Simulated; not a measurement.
## PIr₂, settings compared

The command:

```bash
dft run input.yaml --threads 1 --pin off --max-ram 2560MiB --backend cpu --events-out ev --progress --plain --runs-dir out
```

input.yaml:

```yaml
crystal:
  lattice:
    - [0.0, 2.78637232, 2.78637232]
    - [2.78637232, 0.0, 2.78637232]
    - [2.78637232, 2.78637232, 0.0]
  atoms:
    - { symbol: Ir, position: [0.25, 0.25, 0.25] }
    - { symbol: Ir, position: [0.75, 0.75, 0.75] }
    - { symbol: P, position: [0.0, 0.0, 0.0] }
  symmetry: { tolerance: 0.0003 }
kpoints:
  mp_grid: { grid: [6, 6, 6], shift: [0, 0, 0] }
magnetization:
  spin_polarized: false
scf:
  occupations: { method: fermi_dirac }
hamiltonian:
  pseudopotentials: { kind: paw }
  xc: r2scan
basis:
  ecutwfc: 500
output:
  forces: true
  stress: true
  eigenvalues: true
  write_density: true
  write_potential: true
  elf: true
  volumetric_format: npy
```

Origin of the cell: a database entry, scaled a little.

The smearing width isn't typed, so it takes its default of 0.1 eV.

Output of this run (shortened):

```
SCF iter   1: F=—  HF=-24657.980517 eV  Δρ=1.48e-2  dr2=1.15e-1  dr2_τ=1.38e-1
SCF iter   2: F=—  HF=-24658.027024 eV  Δρ=6.01e-3  dr2=1.43e-2  dr2_τ=2.93e-3
SCF iter   3: F=—  HF=-24658.026157 eV  Δρ=1.94e-3  dr2=1.31e-3  dr2_τ=8.47e-5
SCF iter   4: F=—  HF=-24658.026155 eV  Δρ=4.45e-4  dr2=1.51e-4  dr2_τ=4.53e-6
SCF iter   5: F=—  HF=-24658.026124 eV  Δρ=1.23e-4  dr2=4.79e-6  dr2_τ=3.50e-6
SCF iter   6: F=—  HF=-24658.026141 eV  Δρ=4.42e-5  dr2=6.36e-7  dr2_τ=1.58e-7
SCF iter   7: F=-24658.026141 eV  HF=-24658.026141 eV  Δρ=1.03e-5  dr2=5.63e-8  dr2_τ=3.03e-9
SCF 1 converged in 7 iterations: F = -24658.026141 eV  dr2 = 5.63e-8
SCF converged after 7 iterations
Free energy (F): -24658.026141 eV
Harris-Foulkes:  -24658.026141 eV  (|F-HF|=1.72e-8)
Internal energy: -24657.989925 eV  (E = F + TS)
E sigma→0 (E₀):  -24658.008033 eV
Entropy (-TS):   -0.036216 eV (-12.072 meV/atom)
Fermi energy:    20.221920 eV
--- Per-component energies (eV) ---
  E_band       = -311.851755
  E_kinetic    = 1328.997918
  E_local      = -2918.731900  (includes V_loc(G=0)·N_el)
  E_nonlocal   = 178.948230
  E_hartree    = 1140.224118
  E_xc         = -572.677426
  E_vxc        = -737.740649  (∫ρ·V_xc dr)
  E_paw        = -19076.116892  (= ΣΔE_a)
  E_vpaw       = -488.755588  (= ΣTr[D̂ρ^β])
  E_aug_tail   = -0.000026  (compensation charges beyond the density's cutoff)
  E_vtau       = 44.979685  (kinetic-family band-sum trace: ∫τ·v_τ [+ j·A + Jᵃ·Aᵃ] dr)
  E_ewald      = -4737.909318
  E_core_change = -0.724629  (= ΣΔE_core)
  E_smearing   = -0.036216  (= −TS)
  Σ components = -24658.026141   (vs F -24658.026141, Δ=0.00e0)
--- Forces (eV/Å), atoms counted from 1 ---
  atom   1  Ir     0.000000    -0.000000     0.000000
  atom   2  Ir     0.000000    -0.000000     0.000000
  atom   3  P     -0.000000     0.000000     0.000000
  max |Σ_I F_I| component: 1.85e-17 eV/Å
--- Stress (GPa, compression-positive) ---
       -3.645558      -0.000000       0.000000
       -0.000000      -3.645558       0.000000
       -0.000000       0.000000      -3.645558
  P = ⅓ Tr σ = -3.6456 GPa (-36.456 kbar)
```

The same input was run again with these changes:

1. `crystal.symmetry` { tolerance: 0.0003 } → { detect: false }
2. `scf.n_extra_bands` default → 4; `scf.initial_density.chi_scale` default → 0.3
3. `scf.mixing.preconditioner` default → kerker
4. `scf.occupations` { method: fermi_dirac } → { method: fermi_dirac, width: 1.0 }; `scf.max_iter` default → 100

| run | end | SCF iterations | P (GPa) | max force component (eV/Å) | gap on mesh (eV) | moment (μB) | ΔE(σ→0) (meV/atom) |
| --- | --- | --- | --- | --- | --- | --- | --- |
| base | converged | 7 | -3.65 | 0.000 | – | – | 0 |
| 1 | converged | 8 | -3.65 | 0.000 | – | – | 0.00 |
| 2 | converged | 8 | -3.65 | 0.000 | – | – | 0.00 |
| 3 | converged | 7 | -3.65 | 0.000 | – | – | 0.00 |
| 4 | converged | 7 | 13.39 | 0.000 | – | – | 116.28 |

Energies are compared only where functional, datasets, charge and starting cell are the same.

Not properties of the system: run 4 (a smearing of electronvolts).

Caveats of the base run: no moments, though an odd count or open d shells may carry them; no spin-orbit coupling, though heavy elements are present; the k mesh is coarse if the cell is a metal.

Run 4: wide smearing.

The base run ran for 2.8 s on 1 thread of Arm Neoverse V2, on a shared host, peak memory 0.41 GiB, from the program's own first density.
